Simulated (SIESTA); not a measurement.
Runs of SIESTA 5.4.2 on Ti4Mo3. The cell holds a slab with vacuum, 7 atoms: a = 2.848 Å, b = 2.848 Å, c = 27.752 Å, α = 90.00°, β = 90.00°, γ = 111.95°. 

```tsv
level	potentials or basis	gap on the mesh (eV)	largest force (eV/Å)
PW91	PseudoDojo 0.4 standard (PBE files), DZP (energy shift 0.003 Ry; two zetas on semicore shells)	none	(a)
PBE	PseudoDojo 0.4 standard (PBE files), DZP (energy shift 0.003 Ry; two zetas on semicore shells)	none	0.67
LDA	PseudoDojo 0.4 standard (LDA files), DZP (energy shift 0.003 Ry; two zetas on semicore shells)	none	1.03
WC	PseudoDojo 0.4 standard (PBEsol files), DZP (energy shift 0.003 Ry; two zetas on semicore shells)	none	(b)
revPBE	PseudoDojo 0.4 standard (PBE files), DZP (energy shift 0.003 Ry; two zetas on semicore shells)	none	0.66
```

Alike in all rows: task band structure; no spin polarisation; cell as given; k mesh 7 × 7 × 1; smearing fermi-dirac 0.05 eV; grid cutoff 800 Ry; energy shift 0.003 Ry.

Q: Fill in the values left out.

A: (a) 0.68; (b) 0.75.

Caveats: the basis of atomic orbitals isn't converged, which shifts pressures, moduli and gaps; the potentials were made for another functional, which shifts forces and pressure (some runs).

A k mesh can miss the band edges, and the runs leave out spin-orbit coupling on Mo.

A gap of «none» marks a metal or a gap under the smearing width.

Wall times with 7 atoms in the input: WC band structure, 7 min; revPBE band structure, 7.4 min; LDA band structure, 7.6 min; PW91 band structure, 7.6 min; PBE band structure, 8.1 min. They ran on one thread of Arm Neoverse V1. Launch command of the longest: `siesta < Ti4Mo3.fdf > Ti4Mo3.out 2>&1`. This isn't a like-for-like benchmark. The hosts were shared with other jobs, which can slow a run.
